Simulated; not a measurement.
This LaTiO3 structure is the end of a relaxation. It was relaxed at this level from a cell as deposited in COD.

These are results of DFT PBE, scalar-relativistic, plane waves, PAW, not measurements. Cutoff 420 eV, Γ-centred mesh, Gaussian smearing, collinear spin.

```
La Ti O
1.0
     3.95424    0.00000    0.00000
     0.00000    3.95424    0.00000
     0.00000    0.00000    3.95424
La Ti O
1 1 3
Direct
  0.00000 0.00000 0.00000
  0.50000 0.50000 0.50000
  0.50000 0.50000 0.00000
  0.00000 0.50000 0.50000
  0.50000 0.00000 0.50000
```

Formation energies are uncorrected and refer to the elements' standard structures at the same level (O₂ as a molecule).

Q: Find its symmetry and describe it.

A: Pm-3m (No. 221), the cubic perovskite type. Conventional cell: a = 3.954 Å. Around La lie 12 O at 2.80 Å and 8 Ti at 3.42 Å; around Ti lie 6 O at 1.98 Å and 8 La at 3.42 Å; O has 2 Ti at 1.98 Å, 4 La at 2.80 Å and 8 O at 2.80 Å.

Q: How far does it lie from the elements in energy?

A: −3.17 eV/atom. Whether it is stable depends on the other phases of the system, which aren't compared here.

Q: Is it a metal?

A: Yes, bands cross the Fermi level on the 10×10×10 mesh.

Q: Which magnetic moments does it keep?

A: 0.00 μB per atom net, the space between the atoms included; by site: all under 0.1 μB.

The last run used collinear spin, a 10×10×10 mesh for its 5-atom cell and Gaussian smearing of 0.10 eV. In such compounds of Ti a zero gap at this level may well be an artefact, since no Hubbard U is applied. A later test with randomly moved atoms came back to the same energy, though modes that don't fit the test's cell weren't probed.

Wall time of the runs with 5 atoms in the input, where recorded: PBE single point, 2 s; PBE cell relaxation (2 runs), 4.4 to 25 s each. They ran on one thread of AMD EPYC 9R45 (Zen 5). Launch command: `dft run input.yaml --threads 1 --pin off --max-ram 2560MiB --backend cpu --events-out ev --progress --plain --runs-dir out`. The times give a sense of scale, and aren't a controlled comparison. The hosts were shared, so the times are rough. The program was a development build.
